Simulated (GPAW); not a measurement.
Crystal: ZrTiN2.

```
CELL_PARAMETERS angstrom
3.15874 0.00000 0.00000
0.00000 3.15874 0.00000
0.00000 0.00000 4.45966
ATOMIC_POSITIONS crystal
Zr 0.00000 0.00000 0.00000
Ti 0.50000 0.50000 0.50000
N 0.50000 0.50000 0.00000
N 0.00000 0.00000 0.50000
```

The cell comes from a database or a generator and needn't be the stable form of this composition.

```yaml
Program: GPAW 26.7.0
Task: single point
Functional: PBEsol
Potentials_or_basis: PAW data sets generated in the run's folder for this functional
Cutoff: 800 eV
Basis: pw
k_mesh: 8 × 8 × 6
Occupations: fermi-dirac, width 0.05 eV
Spin: no spin polarisation
```

On this cell: pressure -11.1 GPa; largest force under 0.003 eV/Å; band gap on the k mesh none (metal or under the smearing width).

The same run follows on a disturbed copy (atoms moved at random, drawn with an rms of 0.05 Å):

```
Zr Ti N
1.0
     3.15874    0.00000    0.00000
     0.00000    3.15874    0.00000
     0.00000    0.00000    4.45966
Zr Ti N
1 1 2
Cartesian
  -0.0185 0.0119 0.0411
  1.5841 1.5701 2.2257
  1.6010 1.5867 -0.0233
  0.0476 -0.0193 2.2920
```

Question: What does the disturbed cell give?

Answer: The energy (extrapolated to zero smearing) moves by +11.7 meV/atom; pressure -10.8 GPa; largest force 0.696 eV/Å; band gap on the k mesh none (metal or under the smearing width).

Forces in eV/Å, atoms in the order of the input:
```
Zr   0.637 -0.180 -0.213
Ti   0.092  0.055  0.325
N   -0.412 -0.014  0.404
N   -0.318  0.139 -0.516
```

Stress tensor (GPa, compression positive):
```
-11.19  -0.08   0.08
 -0.08 -11.13  -0.02
  0.08  -0.02 -10.21
```

Of two timed runs behind this (PBEsol single point; inputs of 4 atoms), the shorter took 66 s of wall time and the longer 3.5 min, on one thread of Intel Xeon Platinum 8559C (Emerald Rapids). The hosts were shared with other jobs, which can slow a run.
